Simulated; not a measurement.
The system is ScF3.

```
Sc F
1.0
     4.01245    0.00000    0.00000
     0.00000    4.01245    0.00000
     0.00000    0.00000    4.01245
Sc F
1 3
Direct
  0.00000 0.00000 0.00000
  0.00000 0.00000 0.50000
  0.00000 0.50000 0.00000
  0.50000 0.00000 0.00000
```

```yaml
Program: an electronic-structure code
Task: relaxation of cell and atoms
Functional: BLYP
Dispersion: D3(BJ)
Potentials_or_basis: built-in PAW
Cutoff: "420 eV (not typed: the program's choice for these potentials)"
k_mesh: 7 × 7 × 7
Occupations: fermi-dirac, width 0.05 eV
Spin: no spin polarisation
```

At the start: volume 16.15 Å³/atom.

Problem. How do energy, volume and symmetry change on relaxing?

Solution. It ends after 6 steps and the volume is 16.68 Å³/atom (+3.3 %); space group Pm-3m (No. 221, to 0.05 Å).

The path:
| step | energy change (eV) | largest force (eV/Å) | volume (Å³) |
| --- | --- | --- | --- |
| 1 | 0.0000 | 0.0000 | 64.60 |
| 2 | -0.0115 | 0.0000 | 65.99 |
| 3 | -0.0107 | 0.0000 | 66.50 |
| 4 | -0.0199 | 0.0000 | 66.50 |
| 5 | -0.0193 | 0.0000 | 66.70 |
| 6 | -0.0207 | 0.0000 | 66.70 |

Final structure:
```
Sc F
1.0
     4.05548    0.00000    0.00000
     0.00000    4.05548    0.00000
     0.00000    0.00000    4.05548
Sc F
1 3
Direct
  0.00000 0.00000 0.00000
  0.00000 0.00000 0.50000
  0.00000 0.50000 0.00000
  0.50000 0.00000 0.00000
```

Caveat: the plane-wave basis is chosen anew once the cell has moved, so the energies of steps on either side of that aren't comparable; the pressure holds a Pulay correction of +0.7 GPa for the finite cutoff; the PAW data sets come from PBE, with cores solved anew for the run's functional, which leaves a small shift of forces and pressure.

The BLYP+D3(BJ) cell relaxation behind this (4 atoms in its input) took 4.5 s of wall time on 2 threads of Arm Neoverse V2, with a peak memory of 0.33 GiB. Command: `dft run input.yaml --threads 2 --pin off --max-ram 5632MiB --backend cpu --events-out ev --progress --plain --runs-dir out`. The host was shared, so the time is rough. The program was a development build.
